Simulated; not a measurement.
# Stress against strain in AlAs

```xyz
2
Lattice="0.0000 2.8304 2.8304 2.8304 0.0000 2.8304 2.8304 2.8304 0.0000" Properties=species:S:1:pos:R:3 pbc="T T T"
Al    0.0000    0.0000    0.0000
As    4.2456    4.2456    4.2456
```

Atom numbers follow the list: Al1, As2.

The cell is COD entry 1540257, as deposited and not checked against the literature; nothing was relaxed.

Method: DFT, PBE, all-electron LAPW, scalar-relativistic.

The runs use a Γ-centred 10×10×10 k mesh, Fermi–Dirac smearing of 0.05 eV, basis error target 0.5 meV/atom, no spin polarisation.

The strain is applied along the Cartesian axes of the cell as listed (γ is the engineering shear, twice εxy = εyz = εzx). Fractional coordinates are held (clamped ions).

σ is the change of stress from the unstrained cell, whose pressure is 2.57 GPa (positive in compression); in σ tension is positive, so slopes are stress–strain coefficients at that pressure.

Only quantities that a quadratic follows smoothly over the whole series are listed; rougher ones are left out.

```tsv
γ	σxy (GPa)
-0.0300	-2.53
-0.0100	-0.80
0.0000	0.00
0.0100	0.77
0.0200	1.51
0.0300	2.21
```

(1) Fit the series and read off the stiffness at zero strain.

(2) One run, at γ = -0.0200, is withheld. Predict its row.

Results:

(1) Least-squares fits y = p0 + p1 x + p2 x² to the rows give σxy (GPa): p1 = 79, p2 = -180. So C44 (clamped ions) = 79 GPa.

(2) The fits give -1.65; the run gave -1.65.

Time and hardware: 7 timed runs behind this (inputs of 2 atoms) needed 16 to 55 s of wall time each (median 52 s), on one thread of Arm Neoverse V1 (where recorded). Launch command of the longest: `dft run input.yaml --threads 1 --pin off --max-ram 3072MiB --backend cpu --events-out ev --progress --plain --runs-dir out`. Some hosts were shared, and the program was a development build.
